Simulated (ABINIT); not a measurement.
# MnPd (Pm-3m) in ABINIT: a series of runs

One crystal, MnPd, is run at these levels: PBEsol, RPBE, BLYP, AM05, revPBE; tasks: band structure.

All numbers are computed with ABINIT 10.8.3 (patched build); they aren't measurements. Logs are shortened: lines on timing, memory, paths and dates and some standing lists are left out, and cuts for length are marked. The log counts tension as positive stress, the text compression.

### 1 The structure

Symmetry: Pm-3m, No. 221, cubic system. The conventional cell has a = 3.110 Å, b = 3.110 Å, c = 3.110 Å, α = 90.00°, β = 90.00°, γ = 90.00°. Pd (site symmetry m-3m) is surrounded by 8 Mn at 2.69 Å. Mn (site symmetry m-3m) is surrounded by 8 Pd at 2.69 Å.

The cell comes from a database or a generator and needn't be the stable form of this composition.

### 2 Band structure, PBEsol, collinear spin, ferromagnetic start

Input file run.abi:

```
ndtset 2

pp_dirpath "./"
pseudos "Pd.GGA_PBE-JTH.xml, Mn.GGA_PBE-JTH.xml"

acell 3.11012508 3.11012508 3.11012508 Angstrom
rprim
     1.0000000000     0.0000000000     0.0000000000
     0.0000000000     1.0000000000     0.0000000000
     0.0000000000     0.0000000000     1.0000000000
ntypat 2
znucl 46 25
natom 2
typat 1 2
xred
     0.5000000000     0.5000000000     0.5000000000
     0.0000000000     0.0000000000     0.0000000000

ecut 31.0
pawecutdg 53.0
pawxcdev 0

ixc -116133

occopt 3
tsmear 0.00183747

nsppol 2
spinat
     0.0000000000     0.0000000000     0.0000000000
     0.0000000000     0.0000000000     4.0000000000

nstep 100

iomode 3
prtwf 0
prteig 0
prtebands 0
prtden1 1
prtvha1 1
prtvclmb1 1
prtpot1 1

kptopt1 1
ngkpt1 7 7 7
nshiftk1 1
shiftk1 0.0 0.0 0.0
nband1 22
tolvrs1 1.0e-9

iscf2 -2
getden2 1
nband2 28
nbdbuf2 4
tolwfr2 1.0e-11
kptopt2 -5
ndivsm2 6
prteig2 1
prtvol2 -3
kptbounds2
     0.0000000000     0.0000000000     0.0000000000
     0.0000000000     0.5000000000     0.0000000000
     0.5000000000     0.5000000000     0.0000000000
     0.0000000000     0.0000000000     0.0000000000
     0.5000000000     0.5000000000     0.5000000000
     0.0000000000     0.5000000000     0.0000000000
```

Potentials or basis: JTH PAW PBE v2.0.

Started as:

```bash
$ abinit run.abi > log 2>&1
```

run.abo:

```text
.Version 10.8.3 of ABINIT
 DATASET    1 : space group Pm -3 m (#221); Bravais cP (primitive cubic)
================================================================================
 Values of the parameters that define the memory need for DATASET  1.
     intxc =       0    ionmov =       0      iscf =      17    lmnmax =      18
     lnmax =       6     mgfft =      30  mpssoang =       3    mqgrid =    3001
     natom =       2  nloc_mem =       2    nspden =       2   nspinor =       1
    nsppol =       2      nsym =      48    n1xccc =       1    ntypat =       2
    occopt =       3   xclevel =       2
       mpw =        1692          nfft =       27000          nkpt =          20
 PAW method is used; the additional fine FFT grid is defined by:
   mgfftf=        40    nfftf =     64000
================================================================================
================================================================================

 DATASET    2 : space group Pm -3 m (#221); Bravais cP (primitive cubic)
================================================================================
 Values of the parameters that define the memory need for DATASET  2.
     intxc =       0    ionmov =       0      iscf =      -2    lmnmax =      18
     lnmax =       6     mgfft =      30  mpssoang =       3    mqgrid =    3001
     natom =       2  nloc_mem =       2    nspden =       2   nspinor =       1
    nsppol =       2      nsym =      48    n1xccc =       1    ntypat =       2
    occopt =       3   xclevel =       2
       mpw =        1704          nfft =       27000          nkpt =          39
 PAW method is used; the additional fine FFT grid is defined by:
   mgfftf=        40    nfftf =     64000
================================================================================
================================================================================

--------------------------------------------------------------------------------
------------- Echo of variables that govern the present computation ------------
--------------------------------------------------------------------------------
 -outvars: echo values of preprocessed input variables --------
            acell      5.8772846185E+00  5.8772846185E+00  5.8772846185E+00 Bohr
              amu      1.06420000E+02  5.49380500E+01
             ecut      3.10000000E+01 Hartree
           getden1          0
           getden2          1
             iscf1         17
             iscf2         -2
              ixc     -116133
           jdtset        1    2
           kptopt1          1
           kptopt2         -5
         kptrlatt        7    0    0      0    7    0      0    0    7
          kptrlen1     4.11409923E+01
          kptrlen2     3.00000000E+01
            natom           2
            nband1         22
            nband2         28
           nbdbuf1          0
           nbdbuf2          4
           ndtset           2
           ndivsm1          0
           ndivsm2          6
            ngfft          30      30      30
          ngfftdg          40      40      40
             nkpt1         20
             nkpt2         39
           nspden           2
           nsppol           2
            nstep         100
             nsym          48
           ntypat           2
           occopt           3
        pawecutdg      5.30000000E+01 Hartree
         pawxcdev           0
        prtebands           0
           prteig1          0
           prteig2          1
           prtpot1          1
           prtpot2          0
         prtvclmb1          1
         prtvclmb2          0
           prtvha1          1
           prtvha2          0
[... 700 lines left out ...]
  5.12E-12  6.48E-12  3.80E-12  7.86E-12  7.60E-12  8.22E-12  8.77E-12  9.97E-12
  8.09E-12  8.93E-12  2.76E-12  6.31E-12
 -2.7497E+00 -2.4628E+00 -1.4901E+00 -1.4899E+00 -1.4899E+00 -1.3206E+00
 -1.3205E+00 -1.3205E+00  8.1885E-02  1.8832E-01  1.8919E-01  2.6708E-01
[... 359 lines left out ...]
 -1.3206E+00 -1.3205E+00  1.8049E-01  2.1690E-01  2.1982E-01  2.4701E-01
  2.6425E-01  2.7685E-01  3.5358E-01  3.6508E-01  3.9058E-01  3.9920E-01
  4.2387E-01  4.6142E-01  8.6044E-01  8.6354E-01  8.7636E-01  8.7654E-01
  9.7198E-01  9.9098E-01  1.0080E+00  1.0091E+00
 Non-SCF case, kpt   39 (  0.00000  0.50000  0.00000), residuals and eigenvalues=
  5.56E-12  9.16E-12  7.56E-12  5.67E-12  5.27E-12  7.65E-12  6.12E-12  7.52E-12
  8.76E-12  8.40E-12  6.60E-12  8.19E-12  4.73E-12  3.73E-12  6.53E-12  7.20E-12
  8.78E-12  4.28E-12  7.20E-12  6.27E-12  5.77E-12  4.35E-12  3.93E-12  6.31E-12
  1.18E-11  8.13E-12  6.87E-12  8.38E-12
 -2.7495E+00 -2.4627E+00 -1.4919E+00 -1.4897E+00 -1.4897E+00 -1.3222E+00
 -1.3205E+00 -1.3205E+00  1.7664E-01  2.1536E-01  2.3040E-01  2.5046E-01
  2.5046E-01  2.8218E-01  3.5554E-01  3.6020E-01  3.9052E-01  3.9052E-01
  4.2203E-01  4.6112E-01  9.0247E-01  9.0247E-01  9.0337E-01  9.2818E-01
  9.2818E-01  9.4085E-01  9.6056E-01  9.8432E-01

--- !ResultsGS
iteration_state: {dtset: 2, }
comment   : Summary of ground state results
lattice_vectors:
- [  5.8772846,   0.0000000,   0.0000000, ]
- [  0.0000000,   5.8772846,   0.0000000, ]
- [  0.0000000,   0.0000000,   5.8772846, ]
lattice_lengths: [   5.87728,    5.87728,    5.87728, ]
lattice_angles: [ 90.000,  90.000,  90.000, ] # degrees, (23, 13, 12)
lattice_volume:   2.0301595E+02
convergence: {deltae:  0.000E+00, res2:  0.000E+00, residm:  9.996E-12, diffor:  0.000E+00, }
etotal    :  -2.33547247E+02
entropy   :   0.00000000E+00
fermie    :   3.59635301E-01
cartesian_stress_tensor: null
pressure_GPa: null
xred      :
- [  5.0000E-01,   5.0000E-01,   5.0000E-01, Pd]
- [  0.0000E+00,   0.0000E+00,   0.0000E+00, Mn]
cartesian_forces: null
force_length_stats: {min: null, max: null, mean: null, }
...

 Integrated electronic and magnetization densities in atomic spheres:
 ------------------------------------------------------------------------------------------------------------
 Radius=ratsph(iatom), smearing ratsm=  0.0000. Diff(up-dn)=approximate z local magnetic moment.
    Atom    Radius    up_density   dn_density  Total(up+dn)  Diff(up-dn)
    1 Pd   2.51165     8.675959     8.265346     16.941305     0.410613
    2 Mn   2.11192     8.458881     4.612560     13.071441     3.846321
 ------------------------------------------------------------------------------------------------------------
  Sum:                17.134840    12.877906     30.012746     4.256934
 Total magnetization (from the atomic spheres):                4.256934
 Total magnetization (exact up - dn):                          4.529950

================================================================================

 ----iterations are completed or convergence reached----

 Mean square residual over all n,k,spin=   66.020E-13; max=  99.962E-13
 reduced coordinates (array xred) for    2 atoms
       0.500000000000      0.500000000000      0.500000000000
       0.000000000000      0.000000000000      0.000000000000

 cartesian coordinates (angstrom) at end:
    1      1.55506254000000     1.55506254000000     1.55506254000000
    2      0.00000000000000     0.00000000000000     0.00000000000000
 length scales=  5.877284618517  5.877284618517  5.877284618517 bohr
              =  3.110125080000  3.110125080000  3.110125080000 angstroms
 Eigenvalues (hartree) for nkpt=  39  k points, SPIN UP:
 kpt#   1, nband= 28, wtk=  1.00000, kpt=  0.0000  0.0000  0.0000 (reduced coord)
  -2.76240   -2.61907   -1.50321   -1.50321   -1.50321   -1.47348   -1.47348   -1.47348
   0.05603    0.15644    0.15644    0.23540    0.23540    0.23540    0.29026    0.29026
   0.32609    0.32609    0.32609    0.63172    0.63172    0.63172    0.87189    0.87189
   0.92321    1.05870    1.05870    1.05870
 kpt#   2, nband= 28, wtk=  1.00000, kpt=  0.0000  0.0833  0.0000 (reduced coord)
  -2.76240   -2.61907   -1.50331   -1.50316   -1.50316   -1.47360   -1.47351   -1.47351
   0.06067    0.15840    0.15890    0.23527    0.23527    0.23679    0.28793    0.29116
   0.32160    0.32160    0.32445    0.60444    0.64150    0.64150    0.87050    0.88334
   0.94404    1.04806    1.06091    1.06091
 kpt#   3, nband= 28, wtk=  1.00000, kpt=  0.0000  0.1667  0.0000 (reduced coord)
  -2.76237   -2.61905   -1.50358   -1.50302   -1.50302   -1.47396   -1.47360   -1.47360
   0.07424    0.16416    0.16572    0.23508    0.23508    0.24088    0.28115    0.29376
   0.30999    0.30999    0.31965    0.54604    0.66886    0.66886    0.86649    0.88862
   1.01298    1.02570    1.06173    1.06173
 kpt#   4, nband= 28, wtk=  1.00000, kpt=  0.0000  0.2500  0.0000 (reduced coord)
  -2.76234   -2.61903   -1.50395   -1.50284   -1.50284   -1.47444   -1.47373   -1.47373
[... 163 lines left out ...]
 kpt#  37, nband= 28, wtk=  1.00000, kpt=  0.1250  0.5000  0.1250 (reduced coord)
  -2.76224   -2.61897   -1.50489   -1.50302   -1.50273   -1.47507   -1.47417   -1.47389
   0.17424    0.17702    0.20604    0.21329    0.23405    0.23993    0.26472    0.27212
   0.30131    0.30165    0.34224    0.35204    0.76512    0.77316    0.78336    0.80222
   0.98939    0.99731    1.04025    1.04270
 kpt#  38, nband= 28, wtk=  1.00000, kpt=  0.0625  0.5000  0.0625 (reduced coord)
  -2.76226   -2.61899   -1.50475   -1.50262   -1.50253   -1.47531   -1.47404   -1.47396
   0.16674    0.18248    0.20538    0.22466    0.23943    0.24987    0.25160    0.26713
   0.28819    0.29157    0.33039    0.34257    0.81047    0.82683    0.83896    0.84702
   0.92740    0.95966    0.97887    0.99802
 kpt#  39, nband= 28, wtk=  1.00000, kpt=  0.0000  0.5000  0.0000 (reduced coord)
  -2.76227   -2.61900   -1.50469   -1.50246   -1.50246   -1.47541   -1.47400   -1.47400
   0.16405    0.18496    0.20530    0.23564    0.23996    0.23996    0.26525    0.26525
   0.27245    0.28518    0.32813    0.34070    0.84761    0.86965    0.86965    0.88480
   0.88480    0.91616    0.92944    0.97694
 Eigenvalues (hartree) for nkpt=  39  k points, SPIN DOWN:
 kpt#   1, nband= 28, wtk=  1.00000, kpt=  0.0000  0.0000  0.0000 (reduced coord)
  -2.74967   -2.46279   -1.48992   -1.48992   -1.48992   -1.32048   -1.32048   -1.32048
   0.07723    0.18675    0.18675    0.26831    0.26831    0.26831    0.40050    0.40050
   0.44135    0.44135    0.44135    0.65718    0.65718    0.65718    0.91805    0.91805
   0.96860    1.06849    1.06849    1.06849
 kpt#   2, nband= 28, wtk=  1.00000, kpt=  0.0000  0.0833  0.0000 (reduced coord)
  -2.74967   -2.46279   -1.49006   -1.48990   -1.48990   -1.32060   -1.32048   -1.32048
   0.08188    0.18832    0.18919    0.26708    0.26708    0.26915    0.39816    0.40115
   0.43644    0.43644    0.44015    0.63309    0.66841    0.66841    0.91730    0.92724
   0.98842    1.05783    1.07168    1.07168
 kpt#   3, nband= 28, wtk=  1.00000, kpt=  0.0000  0.1667  0.0000 (reduced coord)
  -2.74964   -2.46277   -1.49042   -1.48986   -1.48986   -1.32092   -1.32049   -1.32049
   0.09545    0.19282    0.19606    0.26374    0.26374    0.27149    0.39156    0.40230
   0.42470    0.42470    0.43681    0.58082    0.69888    0.69888    0.91510    0.92978
   1.03517    1.05439    1.07679    1.07679
 kpt#   4, nband= 28, wtk=  1.00000, kpt=  0.0000  0.2500  0.0000 (reduced coord)
  -2.74961   -2.46275   -1.49093   -1.48979   -1.48979   -1.32136   -1.32049   -1.32049
[... 164 lines left out ...]
  -2.74951   -2.46267   -1.49192   -1.48999   -1.48994   -1.32211   -1.32072   -1.32064
   0.19176    0.20694    0.22163    0.23856    0.26401    0.28606    0.34993    0.37762
   0.39034    0.42006    0.42870    0.46337    0.80693    0.81763    0.82250    0.83052
   1.02984    1.03015    1.05363    1.06625
 kpt#  38, nband= 28, wtk=  1.00000, kpt=  0.0625  0.5000  0.0625 (reduced coord)
  -2.74954   -2.46269   -1.49192   -1.48975   -1.48973   -1.32220   -1.32056   -1.32054
   0.18049    0.21690    0.21982    0.24701    0.26425    0.27685    0.35358    0.36508
   0.39058    0.39920    0.42387    0.46142    0.86044    0.86354    0.87636    0.87654
   0.97198    0.99098    1.00798    1.00905
 kpt#  39, nband= 28, wtk=  1.00000, kpt=  0.0000  0.5000  0.0000 (reduced coord)
  -2.74955   -2.46270   -1.49193   -1.48966   -1.48966   -1.32223   -1.32050   -1.32050
   0.17664    0.21536    0.23040    0.25046    0.25046    0.28218    0.35554    0.36020
   0.39052    0.39052    0.42203    0.46112    0.90247    0.90247    0.90337    0.92818
   0.92818    0.94085    0.96056    0.98432

== END DATASET(S) ==============================================================
================================================================================

 -outvars: echo values of variables after computation  --------
            acell      5.8772846185E+00  5.8772846185E+00  5.8772846185E+00 Bohr
           etotal1    -2.3354724654E+02
            fcart1    -0.0000000000E+00 -0.0000000000E+00 -0.0000000000E+00
                      -0.0000000000E+00 -0.0000000000E+00 -0.0000000000E+00
           strten1     1.7280558521E-04  1.7280558521E-04  1.7280558521E-04
                       0.0000000000E+00  0.0000000000E+00  0.0000000000E+00
           xangst      1.5550625400E+00  1.5550625400E+00  1.5550625400E+00
                       0.0000000000E+00  0.0000000000E+00  0.0000000000E+00
             xred      5.0000000000E-01  5.0000000000E-01  5.0000000000E-01
                       0.0000000000E+00  0.0000000000E+00  0.0000000000E+00
 Calculation completed.
```

It took 3.6 min on 1 thread of Arm Neoverse V1, shared host; peak memory 0.19 GiB.

Results:

- Free energy: -6355.1443 eV
- Pressure: -5.1 GPa
- Band gap on the k mesh: none (metal or under the smearing width)
- Net moment: 4.53 μB per cell
- Site moments: Pd +0.41; Mn +3.85 μB
- Valence electrons inside the program's atomic spheres: Pd 16.94; Mn 13.07

Levels at the corners of the path, in eV from the Fermi level:
Spin up:
```csv
point,band 15,band 16,band 17,band 18,band 19,band 20,band 21,band 22,band 23,band 24
Γ,-1.89,-1.89,-0.91,-0.91,-0.91,7.40,7.40,7.40,13.94,13.94
X,-2.57,-2.57,-2.37,-2.03,-0.86,-0.52,13.28,13.88,13.88,14.29
M,-1.74,-1.69,-0.64,-0.64,-0.25,-0.25,5.36,5.82,14.12,14.12
Γ,-1.89,-1.89,-0.91,-0.91,-0.91,7.40,7.40,7.40,13.94,13.94
R,-1.70,-1.70,-1.66,-1.66,6.59,6.79,6.79,6.79,7.45,7.45
X,-2.57,-2.57,-2.37,-2.03,-0.86,-0.52,13.28,13.88,13.88,14.29
```
Spin down:
| point | band 10 | band 11 | band 12 | band 13 | band 14 | band 15 | band 16 | band 17 | band 18 | band 19 |
| --- | --- | --- | --- | --- | --- | --- | --- | --- | --- | --- |
| Γ | -4.70 | -4.70 | -2.49 | -2.49 | -2.49 | 1.11 | 1.11 | 2.22 | 2.22 | 2.22 |
| X | -3.93 | -3.52 | -2.97 | -2.97 | -2.11 | -0.11 | 0.02 | 0.84 | 0.84 | 1.70 |
| M | -4.53 | -3.43 | -3.43 | -1.37 | -0.03 | 0.30 | 0.30 | 1.44 | 2.32 | 2.32 |
| Γ | -4.70 | -4.70 | -2.49 | -2.49 | -2.49 | 1.11 | 1.11 | 2.22 | 2.22 | 2.22 |
| R | -4.32 | -4.32 | -1.33 | -1.33 | -0.89 | -0.89 | -0.89 | 2.45 | 2.45 | 8.04 |
| X | -3.93 | -3.52 | -2.97 | -2.97 | -2.11 | -0.11 | 0.02 | 0.84 | 0.84 | 1.70 |

Caveat: the PAW data sets were made with another functional, which shifts forces and pressure a little.

### 3 Band structure, RPBE, collinear spin, ferromagnetic start

Changes to run.abi since step 2:

```diff
@@ -22,3 +22,3 @@
 
-ixc -116133
+ixc 15
```

Potentials or basis: JTH PAW PBE v2.0.

Started as:

```bash
$ abinit run.abi > log 2>&1
```

Wall time 3.1 min (1 thread of Arm Neoverse V1, shared host); peak memory 0.19 GiB.

Results (log left out):

```
Free energy                                           : -6353.5950 eV
Pressure                                              : 6.3 GPa
Band gap on the k mesh                                : none (metal or under the smearing width)
Net moment                                            : 4.53 μB per cell
Site moments                                          : Pd +0.39; Mn +3.89 μB
Valence electrons inside the program's atomic spheres : Pd 16.96; Mn 13.07
```

Levels at the corners of the path, in eV from the Fermi level:
Spin up:
```
point  band 17  band 18  band 19  band 20  band 21  band 22
    Γ    -1.01    -1.01    -1.01     7.46     7.46     7.46
    X    -2.42    -2.15    -0.95    -0.53    13.21    13.94
    M    -0.74    -0.74    -0.21    -0.21     5.40     5.79
    Γ    -1.01    -1.01    -1.01     7.46     7.46     7.46
    R    -1.76    -1.76     6.62     6.83     6.83     6.83
    X    -2.42    -2.15    -0.95    -0.53    13.21    13.94
```
Spin down:
| point | band 10 | band 11 | band 12 | band 13 | band 14 | band 15 | band 16 | band 17 | band 18 | band 19 |
| --- | --- | --- | --- | --- | --- | --- | --- | --- | --- | --- |
| Γ | -4.74 | -4.74 | -2.54 | -2.54 | -2.54 | 1.17 | 1.17 | 2.24 | 2.24 | 2.24 |
| X | -3.98 | -3.49 | -3.03 | -3.03 | -2.17 | -0.14 | 0.08 | 0.87 | 0.87 | 1.73 |
| M | -4.56 | -3.47 | -3.47 | -1.42 | -0.02 | 0.27 | 0.27 | 1.50 | 2.33 | 2.33 |
| Γ | -4.74 | -4.74 | -2.54 | -2.54 | -2.54 | 1.17 | 1.17 | 2.24 | 2.24 | 2.24 |
| R | -4.37 | -4.37 | -1.37 | -1.37 | -0.87 | -0.87 | -0.87 | 2.52 | 2.52 | 8.12 |
| X | -3.98 | -3.49 | -3.03 | -3.03 | -2.17 | -0.14 | 0.08 | 0.87 | 0.87 | 1.73 |

Caveat: the PAW data sets were made with another functional, which shifts forces and pressure a little.

(Part 1 of 2 ends here.)
